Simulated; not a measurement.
Fe:

```
Fe
1.0
     0.00000    1.94174    1.96511
     1.49844    0.00000    1.96511
     1.49844    1.94174    0.00000
Fe
1
Direct
  0.00000 0.00000 0.00000
```

Base run:

| Item | Value |
| --- | --- |
| Program | unnamed code |
| Functional | PBE |
| Potentials or basis | built-in PAW |
| Cutoff | 420 eV (not typed: the program's choice for these potentials) |
| k mesh | 11 × 11 × 11 |
| Occupations | fermi-dirac, width 0.05 eV |
| Spin | collinear spin, ferromagnetic start |
| Starting moments | [4.5] μB |
| Fixed moment | 4.5 μB |

Its results: pressure 104.6 GPa; site moments Fe +3.99 μB.

The run is repeated on the same cell with these changes: fixed moment from 4.5 μB to 1.5 μB; moments at the start from [4.5] to [1.5]. What comes out?

Pressure -10.5 GPa; site moments Fe +1.56 μB.

Caveats: the total moment is fixed, so each spin has its own Fermi level; the thresholds are loose for stress; the pressure on the cell as given is tens of GPa (some runs).

Of two timed runs behind this (PBE single point), the shorter took 1.2 s of wall time and the longer 1.3 s, on 2 threads of AMD EPYC 9R45 (Zen 5). The hosts were shared, so the times are rough. The program was a development build.
